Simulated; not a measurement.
LiGa under changes of volume

One of the cells (14.673 Å³/atom); the others are scaled copies at fixed shape and fractional positions:

```
Ga Li
1.0
     0.00000    3.08450    3.08450
     3.08450    0.00000    3.08450
     3.08450    3.08450    0.00000
Ga Li
2 2
Direct
  0.75000 0.75000 0.75000
  0.50000 0.50000 0.50000
  0.25000 0.25000 0.25000
  0.00000 0.00000 0.00000
```

| Quantity | Value |
| --- | --- |
| Program | unnamed code |
| Functional | PBE |
| Potentials or basis | built-in PAW |
| Cutoff | 420 eV (not typed: the program's choice for these potentials) |
| k mesh | 8 × 8 × 8 |
| Occupations | fermi-dirac, width 0.05 eV |
| Spin | no spin polarisation |

| volume (Å³/atom) | energy over the lowest point (meV/atom) | pressure (GPa) |
| --- | --- | --- |
| 13.793 | 22.34 | 5.4 |
| 14.086 | 13.74 | 4.0 |
| 14.380 | 7.46 | 2.9 |
| 14.673 | 3.23 | 1.8 |
| 14.967 | 0.82 | 0.9 |
| 15.260 | 0.00 | 0.1 |
| 15.554 | ? | ? |

Problem. What does the run at 15.554 Å³/atom give?

Solution. Energy over the lowest point 0.59 meV/atom; pressure -0.7 GPa.

Worked out: A Birch-Murnaghan fit of order 3 (a polynomial in V^(-2/3)) to the other rows has its minimum at 15.28 Å³/atom, just outside them, with B0 = V·E''(V) = 40 GPa and B' = 5.6. It gives 0.59 meV/atom at 15.554 Å³/atom, against the run's 0.59, and -dE/dV = -0.7 GPa, against -0.7.

Energies are extrapolated to zero smearing.

Timing: 7 timed runs behind this (PBE single point; inputs of 4 atoms) took 0.92 to 2 s of wall time each (median 1.1 s), on 2 threads of Arm Neoverse V2. Launch command: `dft run input.yaml --threads 2 --pin off --max-ram 5120MiB --backend cpu --events-out ev --progress --plain --runs-dir out`. The hosts were shared, and the program was a development build.
